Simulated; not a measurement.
## RbMgCl₃: do the settings matter for the field gradients?

Cell: a Materials Project structure (computed, not necessarily an observed phase).

Space group P6_3/mmc (No. 194); a = 7.0954, c = 11.8695 Å, γ = 120.00°.

| site | Wyckoff | site symmetry | x | y | z |
| --- | --- | --- | --- | --- | --- |
| Rb1 | 2a | -3m. | 0.0000 | 0.0000 | 0.0000 |
| Rb3 | 2d | -6m2 | 0.3333 | 0.6667 | 0.7500 |
| Mg | 4f | 3m. | 0.3333 | 0.6667 | 0.1182 |
| Cl9 | 6g | .2/m. | 0.5000 | 0.0000 | 0.0000 |
| Cl15 | 6h | mm2 | 0.1741 | 0.3481 | 0.2500 |

One atom of each set is listed.

Reference run. Computed with an electronic-structure code: DFT, PBE, plane waves and PAW, scalar-relativistic, 420 eV cutoff, Γ-centred 5×5×3 k-points, Fermi–Dirac smearing 0.02 eV.

Problem. The input is changed as follows: `scf.eigensolver.kind`: not typed → davidson; `basis.precision`: not typed → f64; `kpoints.mp_grid.grid`: [5, 5, 3] → [2, 2, 2]; `basis.ecutrho_ratio`: not typed → 9. What happens to V_zz (10²¹ V/m²) and η?

Solution. 

| site | V_zz reference | η reference | V_zz changed | η changed |
| --- | --- | --- | --- | --- |
| Rb1 | 0.86 | 0.00 | 0.92 | 0.00 |
| Rb3 | 0.78 | 0.00 | 0.83 | 0.00 |
| Mg | -0.14 | 0.00 | -0.12 | 0.00 |
| Cl9 | 8.68 | 0.07 | 8.65 | 0.06 |
| Cl15 | -5.10 | 0.11 | -5.13 | 0.08 |

The largest change of V_zz is on Rb1, from 0.86 to 0.92. In per cent, |V_zz| changes by +6 to +7 on Rb, 0 on Cl (all sites that start above 0.5). SCF iterations: 6 and 6. In the changed run the k-mesh is coarser than the standard one, so its values aren't converged ones.

On the reference run: Without spin–orbit coupling (the program notes it for Rb) the gradients can shift by some per cent, and by up to a factor of two, as the program warns.

Time and hardware: of two timed runs behind this (inputs of 20 atoms), the shorter needed 29 s of wall time and the longer 43 s, on one thread of Arm Neoverse V1. Launch command: `dft run input.yaml --threads 1 --pin off --max-ram 2560MiB --backend cpu --events-out ev --progress --plain --runs-dir out`. The hosts were shared with other jobs. The program was a development build.
